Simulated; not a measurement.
Structure: K2NaAlH6 (Fm-3m) from a database of computed structures, at its r2SCAN minimum. It is cubic, Fm-3m (No. 225); a = 8.043 Å in the conventional setting, 13.01 Å³ an atom. K is surrounded by 12 H at 2.85 Å; Na is surrounded by 6 H at 2.26 Å; Al is surrounded by 6 H at 1.76 Å; H is surrounded by 1 Al at 1.76 Å and 1 Na at 2.26 Å and 4 K at 2.85 Å.

```yaml
crystal:
  lattice:
    - [0.00000, 4.02161, 4.02161]
    - [4.02161, 0.00000, 4.02161]
    - [4.02161, 4.02161, 0.00000]
  atoms:
    - { symbol: K, position: [0.25000, 0.25000, 0.25000] }
    - { symbol: K, position: [0.75000, 0.75000, 0.75000] }
    - { symbol: Na, position: [0.50000, 0.50000, 0.50000] }
    - { symbol: Al, position: [0.00000, 0.00000, 0.00000] }
    - { symbol: H, position: [0.21926, 0.78074, 0.21926] }
    - { symbol: H, position: [0.21926, 0.78074, 0.78074] }
    - { symbol: H, position: [0.78074, 0.21926, 0.78074] }
    - { symbol: H, position: [0.78074, 0.21926, 0.21926] }
    - { symbol: H, position: [0.78074, 0.78074, 0.21926] }
    - { symbol: H, position: [0.21926, 0.21926, 0.78074] }
```

The questions ask for values computed with an electronic-structure code on this geometry. No spin polarisation and no zero-point or thermal motion.

Given (6×6×6 mesh): With PBE the valence top lies at X and the conduction bottom at Γ, 2.45 eV higher; the smallest vertical gap, at Γ, is 2.88 eV.

Q: How does the gap change from PBE to r2SCAN (6×6×6)?

A: The r2SCAN gap is indirect, 3.05 eV (X to Γ), below the direct gap of 3.46 eV at Γ. The gap differs by +0.60 eV from PBE's.

Q: Estimate the gap with PBE0 on 4×4×4.

A: The PBE0 gap is indirect, 4.21 eV (X to Γ), below the direct gap of 4.67 eV at Γ. The gap differs by +1.76 eV from PBE's.

Q: Roughly how does the cost of the DDH-PBE0 run (4×4×4) compare with r2SCAN's (6×6×6)?

A: About 15 times as much (3 core-minutes against 12 core-seconds, on 4 threads of Intel(R) Xeon(R) Platinum 8175M CPU @ 2.50GHz (Skylake/Cascade Lake) (shared host)).

Q: What are ε∞ and the Born charges with r2SCAN?

A: The electronic dielectric tensor ε∞ is 3.02 in all directions. Born charges, averaged over directions: K +1.04, Na +1.06, Al +2.03, H -0.86 e.

Q: Relaxed again with PBEsol, is the cell stable at the zone centre, and where do its optical modes lie?

A: All optical modes at Γ are real, from 125 to 1549 cm⁻¹ without the longitudinal term; this says nothing of other wave vectors. The long-range field leaves the highest mode where it is.

The meshes of the hybrids are coarse, so their gaps aren't converged to the digits shown.
